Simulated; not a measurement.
## Varying the input for SrGe2Ru2

All trials start from this input:

```yaml
crystal:
  lattice:
    - [-2.1608400953, 2.1608400953, 5.16712324]
    - [2.1608400953, -2.1608400953, 5.16712324]
    - [2.1608400953, 2.1608400953, -5.16712324]
  atoms:
    - { symbol: Sr, position: [0.0, 0.0, 0.0] }
    - { symbol: Ge, position: [0.64218396, 0.64218396, 0.0] }
    - { symbol: Ge, position: [0.35781604, 0.35781604, 0.0] }
    - { symbol: Ru, position: [0.75, 0.25, 0.5] }
    - { symbol: Ru, position: [0.25, 0.75, 0.5] }
basis:
  ecutwfc: 420
kpoints:
  mp_grid: { grid: [6, 6, 6] }
hamiltonian:
  xc: pbe
scf:
  occupations: { method: gaussian, width: 0.1 }
output:
  forces: true
  stress: true
  eigenvalues: true
```

Command:

```bash
dft run input.yaml --threads 1 --pin off --max-ram 1331MiB --backend cpu --events-out ev --progress --plain --runs-dir out
```

The run converges in 8 SCF iterations on 30 irreducible k-points: pressure 2.51 GPa, largest force 0.258 eV/Å, no gap.

These settings were drawn at random to show what each does; none of the numbers is a converged property of the crystal. Each trial's input is given as a difference from the reference's; energies are extrapolated to zero smearing where there is one, and pressure is positive in compression. Charged cells sit in a uniform background, and their pressures hang on that convention.

Trial 1:

```diff
 basis:
+  ecutrho_ratio: 2
 kpoints:
-  mp_grid: { grid: [6, 6, 6] }
+  mp_grid: { kspacing: 0.53 }
 scf:
+  max_iter: 80
 output:
+  dos: {}
```

The run converges in 8 SCF iterations on 13 irreducible k-points: energy 20.5 meV per atom below the reference, pressure 3.05 GPa, largest force 0.342 eV/Å, no gap. It warns that the density cutoff lies under the recommended one.

Trial 2:

```diff
+total_charge: -1
-basis:
-  ecutwfc: 420
+basis: {}
 hamiltonian:
-  xc: pbe
+  xc: pw92
 scf:
+  n_extra_bands: 1
```

The run converges in 8 SCF iterations on 30 irreducible k-points: pressure -12.55 GPa (with the neutralising background of the charged cell), largest force 0.262 eV/Å, no gap.

Trial 3:

```diff
 basis:
-  ecutwfc: 420
+  ecutwfc: 260
 scf:
-  occupations: { method: gaussian, width: 0.1 }
+  occupations: { method: fixed }
+  max_iter: 99
```

The run converges in 8 SCF iterations on 30 irreducible k-points: energy 730 meV per atom above the reference, pressure 1.55 GPa, largest force 0.021 eV/Å, no gap. It warns that bands overlap at the filling; that the cutoff lies under the recommended one, 420 eV for these potentials; that the bands looked metallic on the way.

Trial 4:

```diff
 scf:
-  occupations: { method: gaussian, width: 0.1 }
+  occupations: { method: cold, width: 0.021 }
```

The run converges in 8 SCF iterations on 30 irreducible k-points: energy 0.11 meV per atom above the reference, pressure 2.50 GPa, largest force 0.230 eV/Å, no gap.

Trial 5:

```diff
 kpoints:
-  mp_grid: { grid: [6, 6, 6] }
+  mp_grid: { grid: [2, 7, 2] }
```

The run converges in 8 SCF iterations on 16 irreducible k-points: energy 10.9 meV per atom above the reference, pressure 2.65 GPa, largest force 0.451 eV/Å, no gap. It warns that the mesh lowers the symmetry.

Trial 6:

```diff
 hamiltonian:
-  xc: pbe
+  xc: pbesol
```

The run converges in 8 SCF iterations on 30 irreducible k-points: pressure -2.35 GPa, largest force 0.003 eV/Å, no gap.

Trial 7:

```diff
 kpoints:
-  mp_grid: { grid: [6, 6, 6] }
+  mp_grid: { grid: [4, 4, 4], shift: [0.5, 0.5, 0] }
 hamiltonian:
+  dispersion: d4
 scf:
+  n_extra_bands: 1
```

The run converges in 8 SCF iterations on 15 irreducible k-points: pressure -0.20 GPa, largest force 0.260 eV/Å, no gap. It warns that the mesh lowers the symmetry.

Trial 8:

```diff
 kpoints:
-  mp_grid: { grid: [6, 6, 6] }
+  mp_grid: { grid: [4, 4, 4], shift: [0.5, 0.5, 0.5] }
```

The run converges in 8 SCF iterations on 11 irreducible k-points: energy 6.19 meV per atom below the reference, pressure 2.54 GPa, largest force 0.315 eV/Å, no gap.

Run times: 9 timed runs behind this (inputs of 5 atoms) took 6.6 to 17 s of wall time each (median 12 s), on one thread (processor not recorded). Among them: PBE+D4 single point, 9.7 s; PBE single point (6 runs), 6.6 to 14 s each; PBEsol single point, 15 s. The times give a sense of scale, and aren't a controlled comparison. The program was a development build.
